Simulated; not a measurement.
**What is wrong with this input? (Al2Ru)**

The input below was meant for crystalline Al2Ru, with PBEsol, plane waves and PAW.

```yaml
crystal:
  lattice:
    - [0.0, 3.9898374997, 4.3915250777]
    - [2.3524746913, 0.0, 4.3915250777]
    - [2.3524746913, 3.9898374997, 0.0]
  atoms:
    - { symbol: Al, position: [0.07906103, 0.42093897, 0.07906103] }
    - { symbol: Al, position: [0.42093897, 0.07906103, 0.42093897] }
    - { symbol: Al, position: [0.17093897, 0.82906103, 0.17093897] }
    - { symbol: Al, position: [0.82906103, 0.17093897, 0.82906103] }
    - { symbol: Ru, position: [0.75, 0.75, 0.75] }
    - { symbol: Ru, position: [0.5, 0.5, 0.5] }
basis:
  ecutwfc: 90
kpoints:
  mp_grid: { grid: [10, 10, 10] }
hamiltonian:
  xc: pbesol
scf:
  occupations: { method: gaussian, width: 0.01 }
  max_iter: 52
output:
  forces: true
  stress: true
  eigenvalues: true
```

Command:

```bash
dft run input.yaml --threads 1 --pin off --max-ram 2560MiB --backend cpu --events-out ev --progress --plain --runs-dir out
```

Output, shortened (HF is the Harris–Foulkes energy, dr2 the density residual in eV):

```text
Warning: basis.ecutwfc = 90 eV is below the records' recommended 420 eV, and the density's cutoff is lower with it unless basis.ecutrho_ratio is high enough to keep the records' density cutoff: compare with a run at a higher cutoff
Pseudopotential: Al, paw, valence charge 3, recommended cutoff 420 eV (normal)
Pseudopotential: Ru, paw, valence charge 16, recommended cutoff 420 eV (normal)
Crystal: 6 atoms, lattice volume = 82.438 Å³
Basis set: ecut = 90 eV, 163 PW (Γ), exchange–correlation on 40×32×30 points (8 copies of the dense FFT grid, shifted against one another)
Bands: 28, of which v1, the nominal top of the filled ones, is band 22 counted from 1 (21 counted from 0)
Symmetry: 8 space group operations
Space group: Fddd (ITA 70), of the structure as read, at distance tolerance 4.4e-5 Å
k-points: 171 of 1000
PAW frozen core: Al, regenerated for the run's functional, and the local potential with it (the file was generated under x = pbe(κ = 0.804, μ = 0.2195), c = pbe(β = 0.0667))
PAW frozen core: Ru, regenerated for the run's functional, and the local potential with it (the file was generated under x = pbe(κ = 0.804, μ = 0.2195), c = pbe(β = 0.0667))
Initial density: superposition of atomic densities, corrected by the library's trained network
SCF iter   1: HF=-13461.606979 eV  Δρ=6.45e-1  dr2=4.05e2
SCF iter   2: HF=-13317.774602 eV  Δρ=4.07e-1  dr2=1.42e2
SCF iter   3: HF=-13233.695569 eV  Δρ=6.29e-2  dr2=2.91e0
SCF iter   4: HF=-13233.096264 eV  Δρ=9.95e-3  dr2=6.55e-2
SCF iter   5: HF=-13233.064324 eV  Δρ=2.53e-3  dr2=3.40e-3
SCF iter   6: HF=-13233.063445 eV  Δρ=3.57e-4  dr2=8.83e-5
SCF iter   7: HF=-13233.063597 eV  Δρ=5.51e-5  dr2=1.86e-6
SCF iter   8: F=-13233.063596 eV  HF=-13233.063597 eV  Δρ=1.13e-5  dr2=8.17e-8
Error: refused after 8 iterations: one_centre_occupation = 2.41e0 (threshold 2.00e0); read on the Ru atom at site 5 (counted from 0), in its partial waves of l = 1. The loop had accepted its state. The figure is how many electrons the atom's PAW partial-wave expansion lays in one spin orbital inside its sphere …
```

**Question.** What is the cause?
A. An SCF threshold too tight for the iterations allowed
B. Starting moments without spin polarisation
C. A total moment locked at a wrong value
D. A cutoff far under the potentials' need
E. One k-point for a metal

**Answer.** D. The plane waves can't represent the pseudo-wavefunctions. The cure is the recommended cutoff.

Fix (which also takes the iteration limit of the reference run):

```diff
 basis:
-  ecutwfc: 90
+  ecutwfc: 420
 scf:
-  max_iter: 52
```

Result of the mended run: a gap on the mesh of 0.08 eV, a pressure of -0.53 GPa.

Time of the mended run: 25 s on 1 thread of Intel(R) Xeon(R) Processor @ 2.70GHz, with other jobs on the host, peak memory 0.57 GiB.